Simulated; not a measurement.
## Calculated gradients around a point defect for GaN with carbon replacing N

Defect: carbon replacing N, cell charge -1, 48 atoms; a supercell of GaN (wurtzite type, P6_3mc) built from a COD entry, with the ions relaxed around the defect (PBE).

```
CELL_PARAMETERS angstrom
6.36000 0.00000 0.00000
-4.77000 8.26188 0.00000
0.00000 0.00000 10.33200
ATOMIC_POSITIONS crystal
Ga 0.16670 0.22218 0.00480
Ga 0.16666 0.22222 0.49901
Ga 0.16735 0.55480 0.00313
Ga 0.16599 0.55542 0.50184
Ga 0.16804 0.89038 0.00293
Ga 0.16719 0.88904 0.50206
Ga 0.66539 0.22058 0.00306
Ga 0.66658 0.22209 0.50176
Ga 0.66506 0.55512 0.00322
Ga 0.66760 0.55612 0.50148
Ga 0.66747 0.89025 0.00286
Ga 0.66600 0.88855 0.50188
Ga 0.33128 0.11287 0.25149
Ga 0.33355 0.11139 0.75093
Ga 0.33148 0.44174 0.25141
Ga 0.33336 0.44440 0.75073
Ga 0.33217 0.77699 0.25183
Ga 0.33310 0.77760 0.75295
Ga 0.83785 0.11251 0.25142
Ga 0.83339 0.11122 0.75090
Ga 0.83179 0.44278 0.25025
Ga 0.83318 0.44438 0.75315
Ga 0.83550 0.77975 0.25111
Ga 0.83340 0.77774 0.75295
C 0.16675 0.22228 0.19114
N 0.16665 0.22227 0.68884
N 0.16639 0.55689 0.19103
N 0.16570 0.55580 0.69054
N 0.16845 0.88796 0.19091
N 0.16611 0.88813 0.69064
N 0.66536 0.22045 0.19095
N 0.66753 0.22332 0.69019
N 0.67011 0.55861 0.19121
N 0.66816 0.55606 0.69036
N 0.66275 0.88675 0.19099
N 0.66585 0.88782 0.69054
N 0.33457 0.11003 0.44280
N 0.33409 0.11058 0.93745
N 0.33526 0.44689 0.44277
N 0.33452 0.44585 0.93752
N 0.33264 0.77732 0.44099
N 0.33298 0.77749 0.94084
N 0.83028 0.10977 0.44276
N 0.83173 0.11050 0.93750
N 0.83312 0.44437 0.43993
N 0.83299 0.44421 0.94135
N 0.83420 0.77844 0.44051
N 0.83375 0.77810 0.94107
```

Atoms are numbered from 1 in the order listed; like atoms form one site, named after its first atom.

The defect sits at fractional position (0.1668, 0.2223, 0.1911).

Method: Kohn–Sham DFT, PBE, plane waves and PAW (field gradients read without the response of the frozen cores, which leaves them typically 4 to 6 % off), scalar-relativistic, 420 eV cutoff, Γ-centred 4×3×3 k-points, Fermi–Dirac smearing 0.01 eV, cell charge -1.

Conventions: |V_zz| ≥ |V_yy| ≥ |V_xx|, η = (V_xx − V_yy)/V_zz, C_Q = eQV_zz/h.

Moments used: Q(69Ga) = 171.0 mb; Q(14N) = 20.44 mb. A dash for C_Q marks nuclei without such a moment.

Task: List the sites by distance from the defect with their parameters.

Result: The run is not spin-polarised.

| site | atoms alike | distance (Å) | to the next image (Å) | V_zz (10²¹ V/m²) | η | C_Q (MHz) |
| --- | --- | --- | --- | --- | --- | --- |
| C | 1 | 0.00 | 6.36 | -0.28 | 0.93 | – |
| Ga13 | 1 | 1.91 | 4.92 | -8.36 | 0.25 | -34.6 |
| Ga19 | 1 | 1.92 | 4.92 | -8.37 | 0.25 | -34.6 |
| Ga15 | 1 | 1.92 | 6.64 | -8.46 | 0.14 | -35.0 |
| Ga1 | 1 | 1.93 | 6.64 | -8.21 | 0.02 | -33.9 |
| N31 | 1 | 3.18 | 3.18 | -1.39 | 0.30 | -0.685 |
| Ga2 | 1 | 3.18 | 7.11 | 1.78 | 0.10 | 7.37 |
| N37 | 1 | 3.19 | 5.50 | -0.72 | 0.26 | -0.354 |
| N43 | 1 | 3.19 | 5.50 | -0.73 | 0.32 | -0.360 |
| N36 | 1 | 6.07 | 6.08 | -0.17 | 0.64 | -0.084 |
| Ga18 | 1 | 6.64 | 6.64 | 0.14 | 0.97 | 0.563 |

The nearest sites are listed, then the nearest (where missing) and the farthest of each element: 11 of 48 sites, with |V_zz| up to 1.78 on the others.

In the pure host the sites of Ga and N aren't cubic and carry a gradient already, which isn't given here, so their values aren't the defect's effect alone.

The impurity has 4 Ga at 1.91–1.93 Å.

The defect repeats with the cell of 48 atoms, so it feels its images. N31, N36 and Ga18 lie about as near to a second image as to the first, so V_zz and η there (zeros too) aren't those beside a lone defect. The shape of the repeated cell lowers the symmetry of the defect's site from 3m to 1, so η and the spread among like neighbours partly reflect the cell. A uniform background compensates the cell's charge. The cell keeps the host's lattice, and with the defect in it the PBE pressure is 7 GPa (in a charged cell this depends on the convention for the mean potential). Where η is near 1 the sign of V_zz means little.

Time and hardware: the run behind this (48 atoms in its input) took 7.4 min of wall time on 4 threads of Intel Xeon Platinum 8259CL (Skylake/Cascade Lake), with a peak memory of 4.7 GiB. Launch command: `dft run input.yaml --threads 4 --pin off --max-ram 8192MiB --backend cpu --events-out ev --progress --plain --runs-dir out`. The machine was shared, and the program was a development build.
